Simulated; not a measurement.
Runs of the program on Bi2Pd (Urvantsevite). Symmetry: I4/mmm, No. 139, tetragonal system. The conventional cell has a = 3.362 Å, b = 3.362 Å, c = 12.983 Å, α = 90.00°, β = 90.00°, γ = 90.00°. Bi (site symmetry 4mm) has 4 Pd at 2.97 Å and 4 Bi at 3.36 Å as nearest neighbours. Around Pd (site symmetry 4/mmm) lie 8 Bi at 2.97 Å and 4 Pd at 3.36 Å.

```tsv
level	gap on the mesh (eV)	pressure (GPa)	relaxed volume (Å³/atom)
revPBE+D3(BJ)	none	0.0	(a)
RPBE+D3(BJ)	none	0.0	(b)
PBEsol+D4	-	0.0	23.39
PBEsol+D3(BJ)	none	0.0	22.79
RPBE+D4	-	0.0	23.95
```

Alike in all rows: task relaxation of cell and atoms; potentials or basis built-in PAW; no spin polarisation; cell relaxed; k mesh 11 × 11 × 11; cutoff (eV) 420; smearing fermi-dirac 0.05 eV.

Question: Estimate the missing entries.

Answer: (a) 23.42; (b) 18.73.

Caveats: the plane-wave basis is chosen anew once the cell has moved, so the energies of steps on either side of that aren't comparable; spin-orbit coupling is left out, which moves the levels of the heavy elements; the PAW data sets come from PBE, with cores solved anew for the run's functional, which leaves a small shift of forces and pressure; pairwise dispersion overbinds metals, which lowers pressure and volume (some runs); the volume moved by over 15 % (some runs); the volume moved by -23 % from the deposited cell, more than functionals usually miss (some runs).

A k mesh can miss the band edges, and the runs leave out spin-orbit coupling on Bi, Pd.

A gap of «none» marks a metal or a gap under the smearing width.

Runs at the PBE level aren't shown here.

Wall times with 3 atoms in the input: RPBE+D4 cell relaxation, 25 s; PBEsol+D3(BJ) cell relaxation, 26 s; PBEsol+D4 cell relaxation, 29 s; RPBE+D3(BJ) cell relaxation, 34 s; revPBE+D3(BJ) cell relaxation, 37 s. They ran on 2 threads of Intel Xeon Platinum 8488C (Sapphire Rapids). The times give a sense of scale, and aren't a controlled comparison. The hosts were shared with other jobs. The program was a development build.
